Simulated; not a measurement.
**Notes on CaNiH3**

```
H Ca Ni
1.0
     3.58776    0.00000    0.00000
     0.00000    3.58776    0.00000
     0.00000    0.00000    3.58776
H Ca Ni
3 1 1
Direct
  0.50000 0.00000 0.00000
  0.00000 0.50000 0.00000
  0.00000 0.00000 0.50000
  0.50000 0.50000 0.50000
  0.00000 0.00000 0.00000
```

Level: PBE, with U = 3.68 eV and J = 0.71 eV on Ni d (all-electron-ortho-atomic projectors), no spin polarisation; 420 eV; 9×9×9 Γ-centred mesh; fermi-dirac occupations (width 0.1 eV); the program, fixed geometry.

**Question.** What happens at the Fermi level?

**Answer.** It is a metal, with about 0.92 states/eV a cell as the mean within 0.25 eV of the Fermi level, mostly Ni d (49 %) and H s (27 %).

**Question.** Is the cell too large or too small?

**Answer.** The pressure is -4.5 GPa (compression positive), so with the atoms held at these fractions the cell would first shrink.

**Question.** Which element gives electrons and which takes them?

**Answer.** Bader charges in e: Ca +1.41, Ni -0.09, H -0.44. In the mean Ca gives up most and H takes most.

**Question.** Describe some of the short contacts.

**Answer.** H–Ni at 1.79 Å: least valence density 0.46 e/Å³ and ELF 0.35 there. Ca–H at 2.54 Å: least valence density 0.11 e/Å³ and ELF 0.08 there. These are pseudo-fields; inside the PAW spheres they differ from the all-electron ones.

Origin: a database entry at a rescaled volume. Caveats: no spin polarisation, so a magnetic state may lie lower.

Cost: the run behind this (5 atoms in its input) took 55 s on one thread (processor not recorded). The program was a development build.
